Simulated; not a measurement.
## ThGa₂

**What was measured.** A cell as deposited of tetragonal ThGa2 (space group I4_1/amd), temperature not stated, from the Crystallography Open Database (1984), has a, c = 4.247, 14.701 Å and 22.10 Å³/atom.

Method: PBE, scalar-relativistic; no spin polarisation; PAW, 420 eV, 10×10×10 k-mesh, Gaussian smearing of 0.05 eV. The datasets are the program's generated set soft_2.

```
CELL_PARAMETERS angstrom
-2.13570 2.13570 7.37264
2.13570 -2.13570 7.37264
2.13570 2.13570 -7.37264
ATOMIC_POSITIONS crystal
Th 0.00000 0.00000 0.00000
Th 0.75000 0.25000 0.50000
Ga 0.41673 0.41673 0.00000
Ga 0.16673 0.66673 0.50000
Ga 0.33327 0.83327 0.50000
Ga 0.58327 0.58327 0.00000
```

The chain of runs began from a cell as deposited in COD, expanded in volume.

The geometry was relaxed with PBE and stays fixed; the gap of the first row includes a band path, the others are on their meshes. A negative pressure means that the level wants a smaller cell.

```csv
level,k-mesh,gap (eV),P (GPa),f electrons (Löwdin),rough cost (core-min)
PBE,10×10×10,metal,0.0,0.40,–
r²SCAN,"10×10×10, 500 eV",metal,-1.1,0.38,2.4
LDA,10×10×10,metal,-6.1,0.41,0.9
```

Question: And under PBE with spin–orbit coupling (10×10×10): gap, pressure?

Answer: Gap zero (metallic), pressure -0.2 GPa; cost about 10 core-minutes.

Question: What do the gap and the pressure become under PBEsol (10×10×10)?

Answer: Gap zero (metallic), pressure -3.7 GPa; cost of the order of 50 core-seconds.

**Reading the ladder.**

To first order a pressure P at this geometry moves the equilibrium volume by ΔV/V ≈ P/B0, with B0 = 94 GPa from PBE's equation of state: r²SCAN −1.14/94.5 = −1.2 %, about 22.1 Å³/atom; PBEsol −3.74/94.5 = −4.0 %, about 21.5 Å³/atom; LDA −6.12/94.5 = −6.5 %, about 21.0 Å³/atom (from 22.42). These are estimates, not relaxations, and those over 6 % overshoot where the cell shrinks, since it stiffens.

The database's cell has 22.10 Å³/atom; among these estimates r²SCAN comes closest.

The pressures rise from LDA over PBEsol to PBE. The gradient terms favour an uneven density and so weaken the binding; PBEsol's are smaller than PBE's, and LDA has none.

**Comparison.** The computed cell (4.271, 14.745 Å, 22.42 Å³/atom) differs from the database's by +1.5 % in volume, about +0.5 % in length. PBE usually overestimates volumes by a few per cent.

Pressures are a third of the stress tensor's trace; costs are rough, on shared cores (Arm Neoverse V1).
